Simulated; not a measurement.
Crystal: TlCoF3.

```xyz
5
Lattice="4.2003 0.0000 0.0000 0.0000 4.2003 0.0000 0.0000 0.0000 4.2003" Properties=species:S:1:pos:R:3 pbc="T T T"
Tl    0.0000    0.0000    0.0000
Co    2.1002    2.1002    2.1002
F     2.1002    2.1002    0.0000
F     2.1002    0.0000    2.1002
F     0.0000    2.1002    2.1002
```

The cell comes from a database or a generator and needn't be the stable form of this composition.

Below is the output of the program for this cell. Logs are shortened: lines on timing, memory, paths and dates and some standing lists are left out, and cuts for length are marked.

```text
Warning: output.stress: scf.convergence.dr2_threshold = 1e-7 eV (the SCF's general default) is looser than the 5e-10 eV advised for a printed stress (1e-10 eV for each atom of the cell: 5). What an SCF threshold leaves in a stress goes as its square root, and in the free energy as the threshold itself, and one threshold admits the most on a small cell: of the crystals measured, under no hybrid functional and no lock of the moments, on runs that ended without the residual-converged pass, on stresses that held no estimate of that error, the worst erred by over 100 MPa in a component at 1e-7 eV an atom and by under 5 at 1e-10. Set scf.convergence.dr2_threshold to 5e-10 eV or tighter. The threshold is an SCF's pass mark: one that does not reach it within its budget of iterations ends unconverged, or closes short of it on a stop that the run arms, and scf.convergence.dr2_threshold's page says what that costs each kind of run
Warning: RAYON_NUM_THREADS=2 ignored (pool sized by the plan → 2); use --threads N
Engine: dft, x86_64-unknown-linux-gnu
Pseudopotentials: kind: paw
Pseudopotential: Tl, paw, valence charge 13, recommended cutoff 420 eV (normal), Tl.paw
Pseudopotential: Co, paw, valence charge 17, recommended cutoff 420 eV (normal), Co.paw
Pseudopotential: F, paw, valence charge 7, recommended cutoff 420 eV (normal), F.paw
Functional definition: PBE
  parameter kappa = 0.804
  parameter beta = 0.06672455060314922
  exchange = pbe_x(kappa = kappa, mu = beta*pi^2/3)
  correlation = pbe_c(beta = beta)
Crystal: 5 atoms, lattice volume = 74.105 Å³
Basis set: ecut = 420 eV, 1419 PW (Γ), exchange–correlation on 60×60×60 points (8 copies of the dense FFT grid, shifted against one another)
Bands: 32, of which v1, the nominal top of the filled ones, is band 26 counted from 1 (25 counted from 0)
Symmetry: 48 space group operations
Space group: Pm-3m (ITA 221), of the structure as read, at distance tolerance 4.2e-5 Å
Magnetic group: BNS 221.92 (UNI 1594), of the structure as read, at distance tolerance 4.2e-5 Å
k-points: 10 of 125
Non-local potential: Tl, projectors of the file, l = 0: 2, l = 1: 2, l = 2: 2, l = 3: 1
Non-local potential: Co, projectors of the file, l = 0: 3, l = 1: 2, l = 2: 3, l = 3: 1
Non-local potential: F, projectors of the file, l = 0: 2, l = 1: 2, l = 2: 1
PAW form: soft (Blöchl's): semilocal exchange-correlation on the pseudo side does not see the compensation charge
[... 31 lines left out ...]
Internal energy: -18994.884848 eV  (E = F + TS)
E sigma→0 (E₀):  -18994.901996 eV
Entropy (-TS):   -0.034295 eV (-6.859 meV/atom)
Fermi energy:    6.950296 (↑ 6.758696, ↓ 7.532317) eV
--- Per-component energies (eV) ---
  E_band       = -502.212472
  E_kinetic    = 1388.918290
  E_local      = -6665.521529  (includes V_loc(G=0)·N_el)
  E_nonlocal   = 1005.930476
  E_hartree    = 2687.103040
  E_xc         = -623.993624
  E_vxc        = -646.585576  (∫ρ·V_xc dr)
  E_paw        = -12281.210868  (= ΣΔE_a)
  E_vpaw       = -959.159653  (= ΣTr[D̂ρ^β])
  E_aug_tail   = 0.006249  (compensation charges beyond the density's cutoff)
  E_ewald      = -4506.116883
  E_smearing   = -0.034295  (= −TS)
  E_closure    = -0.000000  (closes the sum)
  Σ components = -18994.919143   (vs F -18994.919143, Δ=0.00e0)
--- Forces (eV/Å), atoms counted from 1 ---
  atom   1  Tl    -0.00000000     0.00000000    -0.00000000
  atom   2  Co     0.00000000     0.00000000    -0.00000000
  atom   3  F      0.00000000     0.00000000     0.00000000
  atom   4  F      0.00000000    -0.00000000    -0.00000000
  atom   5  F      0.00000000     0.00000000     0.00000000
  max |Σ_I F_I| component: 4.27e-29 eV/Å
--- Stress (GPa, compression-positive) ---
       -3.863638       0.000000       0.000000
        0.000000      -3.863638       0.000000
        0.000000       0.000000      -3.863638
  P = ⅓ Tr σ = -3.8636 GPa (-38.636 kbar)
--- Band table (eV; the first three rows and the last of 20) ---
  k-point 0 ↑: bands = ["-88.0123", "-51.3169", "-51.3169", "-51.3169", "-16.0120", "-15.5333", "-15.5333", "-2.8424", "-2.8424", "-2.7679", "-2.7679", "-2.7679", "1.5224", "1.5224", "1.5224", "2.7696", "3.3296", "3.3296", "3.3296", "3.3356", "3.3356", "3.3356", "5.6906", "5.6906", "6.1373", "6.1373", "6.1373", "12.2268", "14.0109", "14.0109", "14.0109", "17.2489"]
  k-point 1 ↑: bands = ["-88.0124", "-51.3170", "-51.3169", "-51.3169", "-15.9650", "-15.5587", "-15.5312", "-2.8609", "-2.8136", "-2.7963", "-2.7963", "-2.7665", "1.2466", "1.6262", "1.6262", "2.0819", "3.1473", "3.1473", "3.3268", "3.3751", "3.3751", "4.1148", "5.6915", "6.1066", "6.1366", "6.2905", "6.2905", "11.5955", "13.7104", "13.9243", "13.9243", "17.5872"]
  k-point 2 ↑: bands = ["-88.0124", "-51.3173", "-51.3169", "-51.3169", "-15.8674", "-15.6209", "-15.5276", "-2.8907", "-2.8410", "-2.8410", "-2.7671", "-2.7641", "0.9953", "1.3481", "1.8410", "1.8410", "2.8216", "2.8216", "3.3227", "3.4458", "3.4458", "5.1789", "5.6928", "6.1354", "6.5009", "6.5168", "6.5168", "10.1389", "13.7786", "13.7786", "14.6333", "18.2672"]
  k-point 9 ↓: bands = ["-86.7350", "-50.0654", "-50.0654", "-50.0654", "-15.6763", "-15.6300", "-15.6300", "-2.7982", "-2.7937", "-2.7937", "-2.7396", "-2.7396", "0.3543", "1.4746", "1.7847", "1.7847", "1.8932", "1.8932", "3.7338", "3.7338", "3.7504", "4.3810", "7.1143", "7.1247", "7.1247", "9.1846", "9.1846", "11.9160", "12.4416", "12.4416", "15.4841", "16.2573"]
```

Task: Write the input and the command behind it.

Result: Single point with PBE, collinear spin, ferromagnetic start. The files as run (others can give the same):

input.yaml
```yaml
crystal:
  lattice:
    - [4.200322, 0.0, 0.0]
    - [0.0, 4.200322, 0.0]
    - [0.0, 0.0, 4.200322]
  atoms:
    - { symbol: Tl, position: [0.0, 0.0, 0.0] }
    - { symbol: Co, position: [0.5, 0.5, 0.5], spin: 1.0 }
    - { symbol: F, position: [0.5, 0.5, 0.0] }
    - { symbol: F, position: [0.5, 0.0, 0.5] }
    - { symbol: F, position: [0.0, 0.5, 0.5] }
hamiltonian:
  xc: pbe
  pseudopotentials: { kind: paw }
magnetization:
  spin_polarized: true
  initial_magnetization: 1.0
  spin_locking: { lock_magnetization: hard }
kpoints:
  mp_grid: { grid: [5, 5, 5] }
scf:
  occupations: { method: fermi_dirac, width: 0.05 }
  lower_state_search: "off"
output:
  forces: true
  stress: true
  eigenvalues: true
```

Potentials or basis: built-in PAW.
Launch:
```sh
$ dft run input.yaml --threads 2 --pin off --max-ram 5632MiB --backend cpu --events-out ev --progress --plain --runs-dir out
```

Caveat: the pressure holds a Pulay correction of +0.5 GPa for the finite cutoff; the total moment is fixed, so each spin has its own Fermi level; a cell with one magnetic atom can't hold antiferromagnetic order, which such compounds often take; the thresholds are loose for stress.

The PBE single point behind this (5 atoms in its input) took 1.6 s of wall time on 2 threads of Intel Xeon 6975P-C (Granite Rapids), with a peak memory of 0.4 GiB. The host was shared, and the program was a development build.
